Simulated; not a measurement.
Set up this calculation, as the native input.

- Task: band structure
- Functional: PBEsol
- Potentials or basis: built-in PAW
- Cutoff: 420 eV (not typed: the program's choice for these potentials)
- k mesh: 5 × 5 × 5
- Occupations: fermi-dirac, width 0.05 eV
- Spin: spin-orbit coupling, no magnetisation
- Path: [["G", "X", "M", "G", "R", "X"], ["M", "R"]]
- Points for each segment of the path: 14

Crystal: WO3.

```xyz
4
Lattice="3.8062 0.0000 0.0000 0.0000 3.8062 0.0000 0.0000 0.0000 3.8062" Properties=species:S:1:pos:R:3 pbc="T T T"
W     0.0000    0.0000    0.0000
O     1.9031    0.0000    0.0000
O     0.0000    1.9031    0.0000
O     0.0000    0.0000    1.9031
```

The cell comes from a database or a generator and needn't be the stable form of this composition.

One way to write it, as run:

input.yaml

```yaml
crystal:
  lattice:
    - [3.80620475, 0.0, 0.0]
    - [0.0, 3.80620475, 0.0]
    - [0.0, 0.0, 3.80620475]
  atoms:
    - { symbol: W, position: [0.0, 0.0, 0.0] }
    - { symbol: O, position: [0.5, 0.0, 0.0] }
    - { symbol: O, position: [0.0, 0.5, 0.0] }
    - { symbol: O, position: [0.0, 0.0, 0.5] }
hamiltonian:
  xc: pbesol
  pseudopotentials: { kind: paw_fr }
magnetization:
  noncollinear: true
  spin_orbit: true
kpoints:
  mp_grid: { grid: [5, 5, 5] }
  band_path:
    path:
      - [[0.0, 0.0, 0.0], [0.0, 0.5, 0.0], [0.5, 0.5, 0.0], [0.0, 0.0, 0.0], [0.5, 0.5, 0.5], [0.0, 0.5, 0.0]]
      - [[0.5, 0.5, 0.0], [0.5, 0.5, 0.5]]
    npoints: 14
scf:
  occupations: { method: fermi_dirac, width: 0.05 }
  n_extra_bands: 10
output:
  forces: true
  stress: true
  eigenvalues: true
  fatbands: true
```

Potentials or basis: built-in PAW.

Run with:

```bash
$ dft run input.yaml --threads 2 --pin off --max-ram 5632MiB --backend cpu --events-out ev --progress --plain --runs-dir out
```

Results of the run:

The pressure is -1.6 GPa, the band gap on the k mesh is 0.50 eV, indirect (least direct gap 1.34 eV) and the band gap along the path is 0.37 eV, indirect (least direct gap 1.34 eV).

Caveat: the k mesh misses the band edges, so the gap on the mesh is wider than the one along the path; the pressure holds a Pulay correction of +0.7 GPa for the finite cutoff; the PAW data sets come from PBE, with cores solved anew for the run's functional, which leaves a small shift of forces and pressure.

Wall time 31 s on 2 threads of Intel(R) Xeon(R) Processor @ 2.50GHz (Skylake/Cascade Lake), with other jobs on the host, peak memory 0.51 GiB.
